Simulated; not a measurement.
# SiP2: competing structures

These are results of an electronic-structure code, DFT PBE, scalar-relativistic, plane waves, PAW, not measurements. All cells share a 420 eV cutoff and Γ-centred k meshes spaced at most 0.3 Å⁻¹ (0.19 for metals, 2π included).

All energies are static (0 K, no zero-point motion). The comparison covers the computed candidates alone. The k mesh leaves about 4 meV/atom of noise in metals. Weakly bound directions are ill-defined at this level, which has no dispersion term (SiP2 Pbam). No run is spin-polarised.

```
#                  started from         space group  atoms  V (Å³/atom)  ΔE (meV/atom)  gap on mesh (eV)  rattle test
1                 database cell       Pbam (No. 55)     24         23.8              0              1.45            -
2                 database cell      Pa-3 (No. 205)     12         15.8             10              0.00            -
3                 a random cell    P4/mmm (No. 123)      6         20.0            415              0.00            -
4  2H molybdenite type, changed  P6_3/mmc (No. 194)      6         15.4            436              0.00      returns
5        cubic Laves (C15) type     Fd-3m (No. 227)      6         15.5            945              0.00            -
```

The lowest structure: Space group Pbam (No. 55), orthorhombic, a = 10.290 Å, b = 16.052 Å, c = 3.454 Å. Si on Wyckoff site g (4 atoms of the primitive cell) has 4 P at 2.26–2.28 Å; Si on Wyckoff site h (4 atoms of the primitive cell) is coordinated by 4 P at 2.27–2.34 Å; P on Wyckoff site g (4 atoms of the primitive cell) is coordinated by 3 Si at 2.27 Å; around P on Wyckoff site g (4 atoms of the primitive cell) lie 2 P at 2.27 Å and 1 Si at 2.28 Å; P on Wyckoff site h (4 atoms of the primitive cell) has 2 P at 2.27 Å and 1 Si at 2.34 Å. Its energy against the elements is -0.151 eV/atom. Formation energies are uncorrected and refer to the lowest elemental structures computed at the same level.

```cif
data_structure
_symmetry_space_group_name_H-M 'Pbam'
_symmetry_Int_Tables_number 55
_cell_length_a 10.2900
_cell_length_b 16.0516
_cell_length_c 3.4538
_cell_angle_alpha 90.000
_cell_angle_beta 90.000
_cell_angle_gamma 90.000
_cell_volume 570.47
loop_
_atom_site_label
_atom_site_type_symbol
_atom_site_symmetry_multiplicity
_atom_site_Wyckoff_symbol
_atom_site_fract_x
_atom_site_fract_y
_atom_site_fract_z
_atom_site_occupancy
Si1 Si 4 g 0.59421 0.83224 0.00000 1
Si2 Si 4 h 0.81040 0.73241 0.50000 1
P1 P 4 g 0.67644 0.70097 0.00000 1
P2 P 4 g 0.76284 0.92480 0.00000 1
P3 P 4 h 0.87911 0.87119 0.50000 1
P4 P 4 h 0.96532 0.63094 0.50000 1
```

The second: Space group Pa-3 (No. 205), cubic, a = 5.743 Å. Si is coordinated by 6 P at 2.41 Å; around P lie 1 P at 2.17 Å and 3 Si at 2.41 Å.

Run times: 9 of the runs behind this (inputs of 2 to 24 atoms) needed 1.4 s to 30 min of wall time each (median 78 s), on one thread of various Arm Neoverse and Intel Xeon processors (where recorded). Launch command of the longest: `dft run input.yaml --threads 1 --pin off --max-ram 2560MiB --backend cpu --events-out ev --progress --plain --runs-dir out`. Some hosts were shared, so the times are rough. The program was a development build.
